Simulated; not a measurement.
Crystal: CdTe.

```
Te Cd
1.0
     0.00000    3.20500    3.20500
     3.20500    0.00000    3.20500
     3.20500    3.20500    0.00000
Te Cd
1 1
Direct
  0.75000 0.75000 0.75000
  0.00000 0.00000 0.00000
```

```yaml
Program: an electronic-structure code
Task: relaxation of cell and atoms
Functional: BLYP
Potentials_or_basis: all-electron LAPW, scalar-relativistic
Basis_error_allowed: 0.001 eV/atom
k_mesh: 7 × 7 × 7
Occupations: fermi-dirac, width 0.05 eV
Spin: no spin polarisation
```

At the start: volume 32.92 Å³/atom.

Problem. Where does the relaxation end?

Solution. Over 5 steps the energy falls by 106.5 meV/atom and the volume is 38.67 Å³/atom (+17.5 %); space group F-43m (No. 216, to 0.05 Å).

Step by step:
| step | energy change (eV) | largest force (eV/Å) | volume (Å³) |
| --- | --- | --- | --- |
| 1 | 0.0000 | 0.0000 | 65.84 |
| 2 | -0.2107 | 0.0000 | 75.95 |
| 3 | -0.2129 | 0.0000 | 76.98 |
| 4 | -0.2131 | 0.0000 | 77.34 |
| 5 | -0.2131 | 0.0000 | 77.34 |

Final structure:
```
Te Cd
1.0
     0.00000    3.38160    3.38160
     3.38160    0.00000    3.38160
     3.38160    3.38160    0.00000
Te Cd
1 1
Direct
  0.75000 0.75000 0.75000
  0.00000 0.00000 0.00000
```

Caveat: the volume moved by over 15 %.

Run time: the BLYP cell relaxation behind this (2 atoms in its input) needed 51 s on one thread of Arm Neoverse V1, with a peak memory of 0.31 GiB. Command: `dft run input.yaml --threads 1 --pin off --max-ram 3072MiB --backend cpu --events-out ev --progress --plain --runs-dir out`. The host was shared, so the time is rough. The program was a development build.
